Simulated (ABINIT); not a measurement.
Input of an ABINIT 10.8.3 (patched build) run:

File run.abi:

```
pp_dirpath "./"
pseudos "Te.upf, Nb.upf"

acell 3*1.0
rprim
     7.0306581664     0.0000000000     0.0000000000
    -3.5153290831     6.0887285773     0.0000000000
     0.0000000000     0.0000000000    13.5082658911
ntypat 2
znucl 52 41
natom 3
typat 1 1 2
xred
     0.3333333333     0.6666666667     0.2543677700
     0.6666666667     0.3333333333     0.7456322300
     0.0000000000     0.0000000000     0.0000000000

ecut 41.0

kptopt 1
ngkpt 6 6 3
nshiftk 1
shiftk 0.0 0.0 0.0

ixc 23

nband 27
occopt 3
tsmear 0.00183747

nstep 100
tolvrs 1.0e-10

iomode 3
prtwf 0
prteig 0
prtebands 0
prtvol 2
prtden 1
prtvha 1
prtvclmb 1
prtpot 1
prtelf 1
```

Potentials or basis: PseudoDojo NC SR PBEsol v0.4.1 standard.

Command:

```bash
$ abinit run.abi > log 2>&1
```

**Question.** Predict the pressure.

**Answer.** -3.0 GPa.

**Question.** Predict the largest force.

**Answer.** 0.053 eV/Å.

**Question.** Predict the band gap on the k mesh.

**Answer.** None (metal or under the smearing width).

Forces on the atoms (eV/Å):
```
Te   0.000  0.000 -0.053
Te   0.000  0.000  0.053
Nb   0.000  0.000  0.000
```

Caveat: the potentials were made for another functional, which shifts forces and pressure; this functional lacks dispersion, which binds the layers, so the pressure and a relaxed spacing across them are unreliable. The run has no spin-orbit coupling, so splittings on Te are missing.

Time and hardware: the WC single point behind this (3 atoms in its input) took 2.6 min on one thread of Arm Neoverse V1. The host was shared with other jobs.
